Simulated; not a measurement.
# Quadrupolar parameters in BaLu₂O₄

The cell is a computed structure from the Materials Project (it need not be an observed phase), atoms as given.

```
CELL_PARAMETERS angstrom
1.69104 -5.56600 0.00000
1.69104 5.56600 0.00000
0.00000 0.00000 11.31707
ATOMIC_POSITIONS crystal
Ba 0.88965 0.11035 0.25000
Ba 0.11035 0.88965 0.75000
Lu 0.63568 0.36432 0.43005
Lu 0.63568 0.36432 0.06995
Lu 0.36432 0.63568 0.56995
Lu 0.36432 0.63568 0.93005
O 0.00000 0.00000 0.00000
O 0.00000 0.00000 0.50000
O 0.56938 0.43062 0.25000
O 0.74045 0.25955 0.60014
O 0.74045 0.25955 0.89986
O 0.43062 0.56938 0.75000
O 0.25955 0.74045 0.39986
O 0.25955 0.74045 0.10014
```

Sites (sets of like atoms) are named by element and the number of their first atom in this list.

All values are calculated (DFT, PBE, plane waves and PAW, scalar-relativistic, 420 eV cutoff, Γ-centred 7×7×2 k-points, Fermi–Dirac smearing 0.02 eV), not measured.

Conventions: |V_zz| ≥ |V_yy| ≥ |V_xx|, η = (V_xx − V_yy)/V_zz, C_Q = eQV_zz/h.

Ba-137: I = 3/2, Q = 236.0 mb; 175Lu: I = 7/2, Q = 3490 mb; 17O: I = 5/2, Q = -25.58 mb. Quadrupole moments are those of Pyykkö's year-2017 table.

Problem. What field gradients does the calculation give at each kind of site?

Solution. 

| site | atoms (order as listed) | first shell | V_xx, V_yy, V_zz (10²¹ V/m²) | η | C_Q (MHz) |
| --- | --- | --- | --- | --- | --- |
| Ba | 1, 2 | 8 O at 2.62–3.08 Å; also 2 Ba at 3.38 Å | 3.81, 4.94, -8.74 | 0.13 | -49.9 |
| Lu | 3, 4, 5, 6 | 6 O at 2.17–2.40 Å | -0.012, -17.83, 17.85 | 1.00 | 1506 |
| O7 | 7, 8 | 4 Lu at 2.40 Å; also 2 Ba at 3.08 Å | -0.81, -1.16, 1.97 | 0.18 | -1.22 |
| O9 | 9, 12 | 2 Lu at 2.17 Å, angle 140°; also 2 Ba at 2.62 Å | 0.22, 1.20, -1.42 | 0.68 | 0.879 |
| O10 | 10, 11, 13, 14 | 3 Lu at 2.21–2.25 Å; also 2 Ba at 2.80 Å | 0.57, 1.32, -1.89 | 0.40 | 1.17 |

At O9 V_zz stands upright on the plane of its two bonds (within 1°).

The largest force is 0.3 eV/Å, so the atoms aren't at the calculated equilibrium and relaxing them would move these values. Without spin–orbit coupling the gradients at and beside Lu can be off by some per cent, at some sites by more. Where η is near 1 the sign of V_zz means little.

Cost: the run behind this (14 atoms in its input) needed 67 s on one thread of Arm Neoverse V2. The command was `dft run input.yaml --threads 1 --pin off --max-ram 2560MiB --backend cpu --events-out ev --progress --plain --runs-dir out`. The host was shared with other jobs. The program was a development build.
